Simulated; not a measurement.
Cell and atoms are relaxed with the symmetry kept. Start:

```cif
data_structure
_symmetry_space_group_name_H-M 'I4/mmm'
_symmetry_Int_Tables_number 139
_cell_length_a 4.5633
_cell_length_b 4.5633
_cell_length_c 11.3551
_cell_angle_alpha 90.000
_cell_angle_beta 90.000
_cell_angle_gamma 90.000
_cell_volume 236.45
loop_
_atom_site_label
_atom_site_type_symbol
_atom_site_symmetry_multiplicity
_atom_site_Wyckoff_symbol
_atom_site_fract_x
_atom_site_fract_y
_atom_site_fract_z
_atom_site_occupancy
Ba1 Ba 2 a 0.00000 0.00000 0.00000 1
Al1 Al 4 d 0.50000 0.00000 0.25000 1
Al2 Al 4 e 0.00000 0.00000 0.38006 1
```

Theory: DFT PBE, scalar-relativistic, plane waves, PAW.

Settings: cutoff 420 eV, Γ-centred mesh 12×12×12 on the computed 5-atom cell, Gaussian smearing of 0.10 eV; no spin polarisation.

What does it relax to?

The volume increases by 0.01 Å³/atom to 23.66 Å³/atom, and the energy falls by 0.3 meV/atom. Final structure:
```
CELL_PARAMETERS angstrom
-2.28473 2.28473 5.66490
2.28473 -2.28473 5.66490
2.28473 2.28473 -5.66490
ATOMIC_POSITIONS crystal
Ba 0.00000 0.00000 0.00000
Al 0.25000 0.75000 0.50000
Al 0.75000 0.25000 0.50000
Al 0.38101 0.38101 0.00000
Al 0.61899 0.61899 0.00000
```

A run of the PBE cell relaxation behind this (5 atoms in its input) took 96 s of wall time on one thread of AMD EPYC 7R43 (Zen 3). Launch command: `dft run input.yaml --threads 1 --pin off --max-ram 2560MiB --backend cpu --events-out ev --progress --plain --runs-dir out`. The host was shared, and the program was a development build.
